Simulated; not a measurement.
# EuS: a relaxation

This session takes EuS and sets out to find the bulk's equilibrium cell.

Method: DFT PBE+U, scalar-relativistic, plane waves, PAW.

**Experimental background.**

“The Influence of Yb Doping and Sintering Conditions on the Magnetocaloric and Mechanical Properties of EuS”, 2022, pmc:9457925 reports, for a ceramic of EuS: lattice constant a 5.9691 Å.

How close the calculation comes is told below.

## Step 1: Starting point

Symmetry: Fm-3m, No. 225, cubic system. The conventional cell has a = 5.957 Å, b = 5.957 Å, c = 5.957 Å, α = 90.00°, β = 90.00°, γ = 90.00°. Eu (site symmetry m-3m) is surrounded by 6 S at 2.98 Å. Around S (site symmetry m-3m) lie 6 Eu at 2.98 Å.

Coordinates:

```
Eu S
1.0
     0.00000    2.97850    2.97850
     2.97850    0.00000    2.97850
     2.97850    2.97850    0.00000
Eu S
1 1
Direct
  0.50000 0.50000 0.50000
  0.00000 0.00000 0.00000
```

## Step 2: A first look at the start

Contents of input.yaml:

```yaml
crystal:
  lattice:
    - [0.0, 2.978501867, 2.978501867]
    - [2.978501867, 0.0, 2.978501867]
    - [2.978501867, 2.978501867, 0.0]
  atoms:
    - { symbol: Eu, position: [0.5, 0.5, 0.5], spin: 7.0 }
    - { symbol: S, position: [0.0, 0.0, 0.0] }
basis:
  ecutwfc: 420
kpoints:
  mp_grid: { grid: [6, 6, 6] }
hamiltonian:
  xc: pbe
  hubbard: { sites: [{ species: Eu, l: f, u_eff: 6.0 }] }
scf:
  occupations: { method: gaussian, width: 0.1 }
output:
  forces: true
  stress: true
  eigenvalues: true
  hubbard: { sites: [{ species: Eu, l: f }] }
  populations: true
magnetization:
  spin_polarized: true
```

Launch:

```
$ dft run input.yaml --threads 4 --pin off --max-ram 10240MiB --backend cpu --events-out ev --progress --plain --runs-dir out
```

What it wrote, cut to the lines that bear on the results:

```text
Warning: RAYON_NUM_THREADS=4 ignored (pool sized by the plan → 4); use --threads N
Eu: projections on atomic orbitals take those of the free atom [Kr 4d10] 4f7 5s2 5p6 5d0 6s2, of charge +0.00 (hamiltonian.pseudopotentials.projection_atoms); the dataset's partial waves leave at most 1.0e-3 of an orbital's norm unspanned inside its sphere
S: projections on atomic orbitals take those of the free atom [Ne] 3s2 3p4, of charge +0.00 (hamiltonian.pseudopotentials.projection_atoms); the dataset's partial waves leave at most 1.6e-7 of an orbital's norm unspanned inside its sphere
[...]
Pseudopotentials: kind: paw
Pseudopotential: Eu, paw, valence charge 17, recommended cutoff 420 eV (normal), Eu.paw
Pseudopotential: S, paw, valence charge 6, recommended cutoff 420 eV (normal), S.paw
Functional definition: PBE
[...]
Crystal: 2 atoms, lattice volume = 52.847 Å³
Basis set: ecut = 420 eV, 1037 PW (Γ), exchange–correlation on 60×60×60 points (8 copies of the dense FFT grid, shifted against one another)
Bands: 22, of which v1, the nominal top of the filled ones, is band 12 counted from 1 (11 counted from 0)
Symmetry: 48 space group operations
Space group: Fm-3m (ITA 225), of the structure as read, at distance tolerance 3.8e-5 Å
Magnetic group: BNS 225.116 (UNI 1618), of the structure as read, at distance tolerance 3.8e-5 Å
k-points: 16 of 216
[...]
SCF converged after 10 iterations (6 of them in the search for the orbital order of the open f shells)
Magnetization: 7.0000 μB (15.0000 up, 8.0000 down)
Absolute magnetization: 7.1357 μB (∫|ρ↑−ρ↓|, with the PAW one-centre terms)
Spin contamination: 0.0091 ħ² per cell (⟨S²⟩ above its minimum at these occupations)
Per-site moments (μB) at R_I (Å): [(6.864199373014544, 1.2286320201374998), (-0.06422940574272436, 1.2286320201374998)]
Free energy (F): -9672.607535 eV
[...]
E sigma→0 (E₀):  -9672.607535 eV
Fermi energy:    9.312982 eV
[...]
--- Forces (eV/Å), atoms counted from 1 ---
  atom   1  Eu     0.00000000    -0.00000000    -0.00000000
  atom   2  S     -0.00000000     0.00000000     0.00000000
[...]
--- Stress (GPa, compression-positive) ---
        0.764108       0.000000       0.000000
        0.000000       0.764108       0.000000
        0.000000       0.000000       0.764108
  P = ⅓ Tr σ = 0.7641 GPa (7.641 kbar)
--- Band table (eV; the first three rows and the last of 32) ---
[... band rows left out ...]
[...]
Occupation matrices written to <dir>
--- Löwdin populations: 2 sites ---
  site symbol       q [e]    m [muB]
     0     Eu     16.6771     7.0812
     1      S      6.2935    -0.0879
  spilling = 0.001275 (of n_electrons = 23.000000)
--- Occupation matrices: 1 shell (run DFT+U table (all-electron-ortho-atomic); ε = 3.86e-3) ---
  Eu0 f_4F: site group Oh (m-3m)
  Eu0 f_4F up     Tr n = 6.9703  λ = 0.994 0.994 0.994 0.997 0.997 0.997 0.997  [7× z3 0.14 (T1u 0.43) T1u(0.43)]
  Eu0 f_4F dn     Tr n = 0.0134  λ = 0.000 0.001 0.001 0.001 0.003 0.003 0.003  [7× z3 0.14 (T1u 0.43) T1u(0.43)]
  Tr n, λ and their labels are of the run-group-symmetrised matrices; stabiliser: 48 of 96 elements of G0×{1,Θ} (closed), max defect 3.8e-15 at τ = 8.2e-4
```

Wall time 2.2 s (4 threads of Arm Neoverse V2, shared host); peak memory 0.39 GiB.

Per atom:

```tsv
atom	moment in the atom's sphere (μB)	Löwdin electrons
Eu1	6.86	16.68
S2	-0.06	6.29
```

From the probe: pressure 0.8 GPa, largest force 0.00 eV/Å, gap on this mesh 0.70 eV. The gap decides the next run's mesh: 8×8×8 points and a smearing of 0.02 eV.

## Step 3: The relaxation

Contents of input.yaml:

```yaml
crystal:
  lattice:
    - [0.0, 2.978501867, 2.978501867]
    - [2.978501867, 0.0, 2.978501867]
    - [2.978501867, 2.978501867, 0.0]
  atoms:
    - { symbol: Eu, position: [0.5, 0.5, 0.5], spin: 7.55 }
    - { symbol: S, position: [0.0, 0.0, 0.0] }
basis:
  ecutwfc: 420
kpoints:
  mp_grid: { grid: [8, 8, 8] }
hamiltonian:
  xc: pbe
  hubbard: { sites: [{ species: Eu, l: f, u_eff: 6.0 }] }
scf:
  occupations: { method: gaussian, width: 0.02 }
  lower_state_search: "off"
output:
  forces: true
  stress: true
  eigenvalues: true
  populations: true
magnetization:
  spin_polarized: true
relax:
  adjacent_minimum: "off"
  f_tol: 0.005
  max_steps: 80
  cell: { stress_tol: 0.05 }
checkpoint:
  read: start.run
  write: ck
  compress: false
  write_wavefunctions: false
  write_every: 100000
```

Launch:

```
$ dft run input.yaml --threads 4 --pin off --max-ram 10240MiB --backend cpu --events-out ev --progress --plain --runs-dir out
```

What it wrote:

```text
Warning: checkpoint.read: spin seed differs: saved 54960c892702…, current 766ade1fec6c…; the loaded state replaces the seed-built initial guess (but the starting_ns of a DFT+U solve that opens without the state's occupation matrices), so the run may converge into the producing seed's basin, or, where the symmetry group that follows from this deck's starting moments and starting_ns does not hold the saved magnetisation, lose that magnetisation at its first build. Where atoms have moved since the state was saved, this difference can also decide whether moments are moved with them. A self-consistent run of this deck without the state starts from its starting moments and, under a DFT+U term, its starting_ns
Warning: RAYON_NUM_THREADS=4 ignored (pool sized by the plan → 4); use --threads N
Eu: projections on atomic orbitals take those of the free atom [Kr 4d10] 4f7 5s2 5p6 5d0 6s2, of charge +0.00 (hamiltonian.pseudopotentials.projection_atoms); the dataset's partial waves leave at most 1.0e-3 of an orbital's norm unspanned inside its sphere
S: projections on atomic orbitals take those of the free atom [Ne] 3s2 3p4, of charge +0.00 (hamiltonian.pseudopotentials.projection_atoms); the dataset's partial waves leave at most 1.6e-7 of an orbital's norm unspanned inside its sphere
Engine: dft, aarch64-unknown-linux-gnu
[... 4 set-up lines as earlier in the session ...]
  parameter kappa = 0.804
  parameter beta = 0.06672455060314922
  exchange = pbe_x(kappa = kappa, mu = beta*pi^2/3)
  correlation = pbe_c(beta = beta)
Crystal: 2 atoms, lattice volume = 52.847 Å³
Basis set: ecut = 420 eV, 1037 PW (Γ), exchange–correlation on 60×60×60 points (8 copies of the dense FFT grid, shifted against one another)
Bands: 20, of which v1, the nominal top of the filled ones, is band 12 counted from 1 (11 counted from 0)
[... 2 set-up lines as earlier in the session ...]
Magnetic group: BNS 225.116 (UNI 1618), of the structure as read, at distance tolerance 3.8e-5 Å
k-points: 29 of 512
Non-local potential: Eu, projectors of the file, l = 0: 3, l = 1: 2, l = 2: 2, l = 3: 3
Non-local potential: S, projectors of the file, l = 0: 2, l = 1: 2, l = 2: 2
PAW form: soft (Blöchl's): semilocal exchange-correlation on the pseudo side does not see the compensation charge
PAW one-centre angular grid: Eu, 590 points (default); XC on 64 Gauss nodes
PAW one-centre angular grid: S, 110 points (default); XC on 64 Gauss nodes
Initial density: read from a saved state, or passed on in memory by an earlier SCF of this step, an earlier step, the calling program or the single point that the run made first
Starting moments: Σ|m| = 7.55 μB on 1 of 2 sites; this step starts from the density that it was given
Initial wavefunctions: pseudopotential atomic-orbital guess
Functional: x = pbe(κ = 0.804, μ = 0.2195149727645171), c = pbe(β = 0.06672455060314922)
iter 1 solved again at ethr=5.67e-9 eV; its pass at ethr=3.10e-3 eV (dr2=1.30e-6 eV) is discarded
SCF iter   1: F=—  HF=-9672.608551 eV  |F-HF|=—  |Δ(HF+E_count)|=         —  Δρ=6.44e-5 (↑6.44e-5 ↓1.03e-5)  dr2=3.25e-6  dr2_m=3.92e-7  M=7.000 μB ∫|m|=7.137 μB  β_m=0.30  ethr=5.67e-9  ⟨swp⟩=4.5  Hψ=10346  notcnv=0
eigensolver tolerance schedule calibrated: the retry pair's looser diagonalisation under-reported the residual by θ = 0.60 (0.10/decade); ethr = c·dr2/N_el runs at the constant in force after the calibration composes with the one it found (an armed cap, an earlier calibration), c = 9.2e-2
preconditioner: auto → none  [insulator: Δε(μ)=0.699 eV  Ē_g=13.818 eV  σ=0.020 eV  W_gap=1.00  n_scr=14 (ndim 8)  ℏωp=23.4 eV  f_vac=0.000  D(μ)=0.00/eV (n_scr^D=0)  ε∞_Penn≈3.9]
SCF iter   2: F=—  HF=-9672.608551 eV  |F-HF|=—  |Δ(HF+E_count)|=   4.42e-7  Δρ=2.67e-5 (↑2.67e-5 ↓4.85e-6)  dr2=3.60e-7  dr2_m=1.06e-7  M=7.000 μB ∫|m|=7.137 μB  β_m=0.38  ethr=5.67e-9  ⟨swp⟩=2.5  Hψ=1702  notcnv=0
SCF iter   3: F=-9672.608551 eV  HF=-9672.608551 eV  |F-HF|=5.03e-8  |Δ(HF+E_count)|=   4.65e-8  Δρ=1.15e-5 (↑1.15e-5 ↓7.36e-6)  dr2=3.21e-8  dr2_m=3.48e-8  M=7.000 μB ∫|m|=7.137 μB  ethr=3.99e-10  ⟨swp⟩=5.9  Hψ=4717  notcnv=0
SCF 1 converged in 3 iterations: F = -9672.608551 eV  dr2 = 3.21e-8
relax step   1: F+E_penalty+E_count = -9672.60855080 eV  Δ(F+E_penalty+E_count) = +0.000e0 eV  max|allowed force component| = 2.123e-29 eV/Å  Δτ_max = 0.0000 Å  P = +0.747 GPa  Ω = 52.847 Å³  (3 SCF iters, dr2 threshold 1.00e-7 eV, accepted)
Crystal: 2 atoms, lattice volume = 53.943 Å³
Basis set: ecut = 420 eV, 1067 PW (Γ), exchange–correlation on 60×60×60 points (8 copies of the dense FFT grid, shifted against one another)
Initial density: handed on by an earlier stage of this run
Initial wavefunctions: those handed on with the density
iter 1 solved again at ethr=2.60e-6 eV; its pass at ethr=3.10e-3 eV (dr2=5.99e-4 eV) is discarded
SCF iter   1: F=—  HF=-9672.606932 eV  |F-HF|=—  |Δ(HF+E_count)|=         —  Δρ=3.26e-3 (↑3.26e-3 ↓2.68e-3)  dr2=5.48e-4  dr2_m=4.32e-3  M=7.000 μB ∫|m|=7.132 μB  β_m=0.30  ethr=2.60e-6  ⟨swp⟩=2.0  Hψ=7778  notcnv=0
preconditioner: auto → none  [insulator: Δε(μ)=0.804 eV  Ē_g=13.765 eV  σ=0.020 eV  W_gap=1.00  n_scr=14 (ndim 8)  ℏωp=23.2 eV  f_vac=0.000  D(μ)=0.00/eV (n_scr^D=0)  ε∞_Penn≈3.8]
SCF iter   2: F=—  HF=-9672.608060 eV  |F-HF|=—  |Δ(HF+E_count)|=   1.13e-3  Δρ=2.13e-3 (↑2.13e-3 ↓2.04e-3)  dr2=9.38e-5  dr2_m=2.13e-3  M=7.000 μB ∫|m|=7.133 μB  β_m=0.60  ethr=2.38e-6  ⟨swp⟩=2.7  Hψ=2221  notcnv=0
SCF iter   3: F=—  HF=-9672.609694 eV  |F-HF|=—  |Δ(HF+E_count)|=   1.63e-3  Δρ=1.04e-3 (↑1.04e-3 ↓3.39e-4)  dr2=4.42e-4  dr2_m=2.11e-4  M=7.000 μB ∫|m|=7.134 μB  β_m=0.49  ethr=4.08e-7  ⟨swp⟩=2.4  Hψ=2326  notcnv=0
SCF iter   4: F=—  HF=-9672.609574 eV  |F-HF|=—  |Δ(HF+E_count)|=   1.21e-4  Δρ=1.01e-4 (↑6.14e-5 ↓1.01e-4)  dr2=2.26e-6  dr2_m=2.95e-6  M=7.000 μB ∫|m|=7.135 μB  β_m=0.62  ethr=4.08e-7  ⟨swp⟩=2.7  Hψ=2317  notcnv=0
SCF iter   5: F=—  HF=-9672.609574 eV  |F-HF|=—  |Δ(HF+E_count)|=   1.67e-8  Δρ=4.57e-5 (↑4.57e-5 ↓1.31e-5)  dr2=1.04e-6  dr2_m=3.30e-7  M=7.000 μB ∫|m|=7.136 μB  β_m=0.58  ethr=9.83e-9  ⟨swp⟩=2.3  Hψ=1795  notcnv=0
SCF iter   6: F=-9672.609573 eV  HF=-9672.609573 eV  |F-HF|=1.32e-8  |Δ(HF+E_count)|=   3.85e-7  Δρ=6.63e-6 (↑5.24e-6 ↓6.63e-6)  dr2=1.05e-8  dr2_m=1.56e-8  M=7.000 μB ∫|m|=7.136 μB  ethr=8.70e-10  ⟨swp⟩=4.3  Hψ=5470  notcnv=0
SCF 2 converged in 6 iterations: F = -9672.609573 eV  dr2 = 1.05e-8
relax step   2: F+E_penalty+E_count = -9672.60957339 eV  Δ(F+E_penalty+E_count) = -1.023e-3 eV  max|allowed force component| = 2.063e-29 eV/Å  Δτ_max = 0.0000 Å  P = -0.286 GPa  Ω = 53.943 Å³  energy of the carried Pulay correction = -4.767e-4 eV  (6 SCF iters, dr2 threshold 2.00e-7 eV, accepted)
Crystal: 2 atoms, lattice volume = 53.635 Å³
iter 1 solved again at ethr=2.25e-7 eV; its pass at ethr=3.10e-3 eV (dr2=5.18e-5 eV) is discarded
SCF iter   1: F=—  HF=-9672.609788 eV  |F-HF|=—  |Δ(HF+E_count)|=         —  Δρ=9.11e-4 (↑9.11e-4 ↓7.44e-4)  dr2=4.27e-5  dr2_m=3.34e-4  M=7.000 μB ∫|m|=7.137 μB  β_m=0.30  ethr=2.25e-7  ⟨swp⟩=2.1  Hψ=7295  notcnv=0
preconditioner: auto → none  [insulator: Δε(μ)=0.780 eV  Ē_g=13.787 eV  σ=0.020 eV  W_gap=1.00  n_scr=14 (ndim 8)  ℏωp=23.2 eV  f_vac=0.000  D(μ)=0.00/eV (n_scr^D=0)  ε∞_Penn≈3.8]
SCF iter   2: F=—  HF=-9672.609875 eV  |F-HF|=—  |Δ(HF+E_count)|=   8.67e-5  Δρ=5.92e-4 (↑5.92e-4 ↓5.68e-4)  dr2=7.12e-6  dr2_m=1.64e-4  M=7.000 μB ∫|m|=7.137 μB  β_m=0.59  ethr=1.86e-7  ⟨swp⟩=2.4  Hψ=2074  notcnv=0
SCF iter   3: F=—  HF=-9672.610001 eV  |F-HF|=—  |Δ(HF+E_count)|=   1.25e-4  Δρ=2.98e-4 (↑2.98e-4 ↓9.55e-5)  dr2=3.42e-5  dr2_m=1.73e-5  M=7.000 μB ∫|m|=7.137 μB  β_m=0.48  ethr=3.09e-8  ⟨swp⟩=2.0  Hψ=2175  notcnv=0
SCF iter   4: F=—  HF=-9672.609991 eV  |F-HF|=—  |Δ(HF+E_count)|=   9.25e-6  Δρ=2.76e-5 (↑1.88e-5 ↓2.76e-5)  dr2=1.54e-7  dr2_m=2.40e-7  M=7.000 μB ∫|m|=7.136 μB  β_m=0.63  ethr=8.70e-10  ⟨swp⟩=5.6  Hψ=6640  notcnv=0
SCF iter   5: F=-9672.609991 eV  HF=-9672.609991 eV  |F-HF|=7.27e-8  |Δ(HF+E_count)|=   2.98e-8  Δρ=1.15e-5 (↑1.15e-5 ↓3.59e-6)  dr2=7.13e-8  dr2_m=2.08e-8  M=7.000 μB ∫|m|=7.136 μB  ethr=6.69e-10  ⟨swp⟩=5.5  Hψ=4584  notcnv=0
SCF 3 converged in 5 iterations: F = -9672.609991 eV  dr2 = 7.13e-8
relax step   3: F+E_penalty+E_count = -9672.60999125 eV  Δ(F+E_penalty+E_count) = -4.179e-4 eV  max|allowed force component| = 1.939e-29 eV/Å  Δτ_max = 0.0000 Å  P = -0.008 GPa  Ω = 53.635 Å³  energy of the carried Pulay correction = -3.444e-4 eV  (5 SCF iters, dr2 threshold 2.00e-7 eV, accepted)
Initial wavefunctions: pseudopotential atomic-orbital guess (no wavefunctions were taken with the density)
iter 1 solved again at ethr=1.36e-8 eV; its pass at ethr=3.10e-3 eV (dr2=3.12e-6 eV) is discarded
SCF iter   1: F=—  HF=-9672.610348 eV  |F-HF|=—  |Δ(HF+E_count)|=         —  Δρ=2.57e-5 (↑2.57e-5 ↓1.15e-5)  dr2=2.14e-7  dr2_m=1.10e-7  M=7.000 μB ∫|m|=7.136 μB  β_m=0.30  ethr=1.36e-8  ⟨swp⟩=4.0  Hψ=10157  notcnv=0
preconditioner: auto → none  [insulator: Δε(μ)=0.779 eV  Ē_g=13.785 eV  σ=0.020 eV  W_gap=1.00  n_scr=14 (ndim 8)  ℏωp=23.2 eV  f_vac=0.000  D(μ)=0.00/eV (n_scr^D=0)  ε∞_Penn≈3.8]
SCF iter   2: F=—  HF=-9672.610349 eV  |F-HF|=—  |Δ(HF+E_count)|=   7.72e-7  Δρ=1.84e-5 (↑1.84e-5 ↓8.06e-6)  dr2=8.90e-8  dr2_m=6.01e-8  M=7.000 μB ∫|m|=7.136 μB  β_m=0.61  ethr=9.31e-10  ⟨swp⟩=1.6  Hψ=1319  notcnv=0
SCF iter   3: F=—  HF=-9672.610349 eV  |F-HF|=—  |Δ(HF+E_count)|=   8.31e-8  Δρ=3.19e-6 (↑3.19e-6 ↓2.48e-6)  dr2=2.88e-8  dr2_m=3.03e-10  M=7.000 μB ∫|m|=7.136 μB  β_m=0.51  ethr=3.87e-10  ⟨swp⟩=2.3  Hψ=1565  notcnv=0
SCF iter   4: F=—  HF=-9672.610349 eV  |F-HF|=—  |Δ(HF+E_count)|=   8.32e-9  Δρ=1.79e-6 (↑1.79e-6 ↓9.23e-7)  dr2=4.10e-10  dr2_m=7.81e-10  M=7.000 μB ∫|m|=7.136 μB  β_m=0.55  ethr=1.25e-10  ⟨swp⟩=2.4  Hψ=1660  notcnv=0
SCF iter   5: F=—  HF=-9672.610349 eV  |F-HF|=—  |Δ(HF+E_count)|=  2.51e-10  Δρ=5.33e-7 (↑3.17e-7 ↓5.33e-7)  dr2=7.09e-11  dr2_m=7.14e-11  M=7.000 μB ∫|m|=7.136 μB  β_m=0.59  ethr=1.78e-12  ⟨swp⟩=2.2  Hψ=1800  notcnv=0
SCF iter   6: F=-9672.610349 eV  HF=-9672.610349 eV  |F-HF|=9.09e-12  |Δ(HF+E_count)|=  9.09e-11  Δρ=1.21e-7 (↑1.21e-7 ↓1.10e-7)  dr2=1.58e-12  dr2_m=5.30e-12  M=7.000 μB ∫|m|=7.136 μB  ethr=1.00e-12  ⟨swp⟩=6.3  Hψ=4589  notcnv=0
SCF 4 converged in 6 iterations: F = -9672.610349 eV  dr2 = 1.58e-12
relax step   4: F+E_penalty+E_count = -9672.61034916 eV  Δ(F+E_penalty+E_count) = -3.579e-4 eV  max|allowed force component| = 1.923e-29 eV/Å  Δτ_max = 0.0000 Å  P = -0.008 GPa  Ω = 53.635 Å³  stress off target by 7.72e-3 GPa  SCF on the basis re-selected at this cell (its energy is not comparable with the rows above)  (6 SCF iters)
basis re-selected at this cell: Δ(F+E_penalty+E_count) = -3.579e-4 eV, ΔP = +0.000 GPa vs the last step (what re-selecting the basis moved, of the pressure what is left beyond the Pulay correction that the steps carried, after the strain that the cell walked since its last selection, with what the two solves' SCF thresholds leave and, on support functions, any second-order correction that the steps lacked; it is no measure of the basis error at this ecutwfc). This SCF's stress stands 7.72e-3 GPa from its target on what of the cell is left free (relax.cell.stress_tol is 5.00e-2 GPa) and its largest allowed force component is 1.92e-29 eV/Å (relax.f_tol is 5.00e-3 eV/Å): within both
SCF converged after 6 iterations
Magnetization: 7.0000 μB (15.0000 up, 8.0000 down)
Absolute magnetization: 7.1362 μB (∫|ρ↑−ρ↓|, with the PAW one-centre terms)
Spin contamination: 0.0091 ħ² per cell (⟨S²⟩ above its minimum at these occupations)
Per-site moments (μB) at R_I (Å): [(6.86919096588474, 1.2347060380944896), (-0.06463214043514334, 1.2347060380944896)]
Free energy (F): -9672.610349 eV
Harris-Foulkes:  -9672.610349 eV  (|F-HF|=9.09e-12)
Internal energy: -9672.610349 eV  (E = F + TS)
E sigma→0 (E₀):  -9672.610349 eV
Fermi energy:    9.136172 eV
--- Per-component energies (eV) ---
  E_band       = -22.827295
  E_kinetic    = 457.970934
  E_local      = -2180.619149  (includes V_loc(G=0)·N_el)
  E_nonlocal   = 508.709562
  E_hartree    = 867.638967
  E_xc         = -274.739251
  E_vxc        = -290.851272  (∫ρ·V_xc dr)
  E_hubbard    = 0.122585  (on-site DFT+U / exact-exchange correction)
  E_vhub       = -20.709885  (the Hubbard potential's part of the band-sum identity)
  E_paw        = -6992.232024  (= ΣΔE_a)
  E_vpaw       = -232.605369  (= ΣTr[D̂ρ^β])
  E_aug_tail   = 0.000001  (compensation charges beyond the density's cutoff)
  E_ewald      = -2059.461973
  E_smearing   = -0.000000  (= −TS)
  E_closure    = 0.000000  (closes the sum)
  Σ components = -9672.610349   (vs F -9672.610349, Δ=0.00e0)
--- Forces (eV/Å), atoms counted from 1 ---
  atom   1  Eu     0.00000000    -0.00000000     0.00000000
  atom   2  S     -0.00000000     0.00000000    -0.00000000
  max |Σ_I F_I| component: 3.73e-29 eV/Å
--- Stress (GPa, compression-positive) ---
       -0.007720      -0.000000      -0.000000
       -0.000000      -0.007720      -0.000000
       -0.000000      -0.000000      -0.007720
  P = ⅓ Tr σ = -0.0077 GPa (-0.077 kbar)
--- Band table (eV; the first three rows and the last of 58) ---
  k-point 0 ↑: bands = ["-30.8112", "-9.6110", "-9.6110", "-9.6110", "-3.2439", "6.7305", "6.7305", "6.7305", "7.5459", "7.7406", "7.7406", "7.7406", "8.7467", "8.7467", "8.7467", "11.0486", "11.4158", "11.4158", "11.4158", "12.2733"]
  k-point 1 ↑: bands = ["-30.8093", "-9.6633", "-9.6146", "-9.6146", "-3.1303", "6.4585", "6.6931", "6.6931", "7.5580", "7.7176", "7.7176", "7.7414", "8.3487", "8.4784", "8.4784", "11.4005", "11.6950", "11.6950", "11.9227", "12.8114"]
  k-point 2 ↑: bands = ["-30.8048", "-9.7845", "-9.6232", "-9.6232", "-2.8541", "5.7813", "6.5827", "6.5827", "7.5829", "7.6665", "7.6665", "7.7432", "7.9430", "8.0459", "8.0459", "11.7307", "12.4160", "12.4160", "13.2878", "14.0824"]
  k-point 28 ↓: bands = ["-27.6587", "-7.4870", "-7.4870", "-7.4562", "-2.6704", "6.2690", "6.6560", "6.6560", "12.5963", "12.5963", "14.5645", "15.1357", "16.3086", "18.0599", "18.0599", "18.2429", "18.2789", "18.3812", "18.4021", "18.4021"]
Occupation matrices written to <dir>
--- Relaxed structure (3 steps of the walk, 3 accepted, 1 SCFs on fresh bases) ---
  F+E_penalty+E_count = -9672.61034916 eV   max|allowed force component| = 1.923e-29 eV/Å   (the final SCF, on the basis selected at the relaxed cell)
  cell:  # Å, volume = 53.6351 Å³
    - [-6.050754289063512e-35, 2.993226759016945, 2.993226759016945]
    - [2.993226759016945, -5.668601386596343e-34, 2.993226759016945]
    - [2.993226759016945, 2.993226759016945, 2.2292252643918218e-35]
  atoms:
    - { symbol: Eu, position: [0.5, 0.5, 0.5] }
    - { symbol: S, position: [2.5258214301199983e-36, -5.051642860230196e-36, -5.0516428602547e-36] }
--- Löwdin populations: 2 sites ---
  site symbol       q [e]    m [muB]
     0     Eu     16.6619     7.0811
     1      S      6.3085    -0.0877
  spilling = 0.001289 (of n_electrons = 23.000000)
```

Wall time 4.5 s (4 threads of Arm Neoverse V2, shared host); peak memory 0.41 GiB.

Step by step:

```csv
step,energy from step 1 (eV/cell),largest force component (eV/Å),pressure (GPa),volume (Å³)
1,0.0000,0.0000,0.75,52.85
2,-0.0010,0.0000,-0.29,53.94
3,-0.0014,0.0000,-0.01,53.64
4,-0.0018,0.0000,-0.01,53.64
```

Step 1 is the start. Step 4 repeats the geometry before it on a plane-wave basis chosen anew for that cell, so its energy need not be comparable with the rows above.

Lengths and angles in the start's conventional setting:

|  | before | after | change |
| --- | --- | --- | --- |
| a (Å) | 5.957 | 5.986 | +0.5 % |
| b (Å) | 5.957 | 5.986 | +0.5 % |
| c (Å) | 5.957 | 5.986 | +0.5 % |
| volume (Å³/atom) | 26.42 | 26.82 | +1.5 % |
| shortest distance (Å) | 2.979 | 2.993 | +0.5 % |
| space group (0.01 Å) | Fm-3m | Fm-3m | same |

The run keeps the 48 symmetry operations of the start, so it could not have lowered the symmetry.

start.run is the saved state of the run that this one goes on from.

By site:

```tsv
atom	moment in the atom's sphere (μB)	Löwdin electrons
Eu1	6.87	16.66
S2	-0.06	6.31
```

## Step 4: Outcome

| quantity | value |
| --- | --- |
| bulk: relaxed cell (conventional) | a = 5.986 Å, b = 5.986 Å, c = 5.986 Å, α = 90.00°, β = 90.00°, γ = 90.00° |
| bulk: space group (0.01 Å) | Fm-3m (No. 225) |
| bulk: volume | 26.82 Å³/atom |
| bulk: total moment | 7.00 μB/cell |

In words: The bulk cell grew by 1.5 % in volume on relaxing. Against the measured lattice constant a of EuS, 5.9691 Å (ceramic; “The Influence of Yb Doping and Sintering Conditions on the Magnetocaloric and Mechanical Properties of EuS”, 2022, pmc:9457925), the calculated 5.986 Å is off by +0.3 %. That is the cell relaxed with PBE+U, without thermal expansion or zero-point motion. Other magnetic orders or occupations could lie lower; they were not searched in full. Spin-orbit coupling is left out, which matters for the bands of Eu.
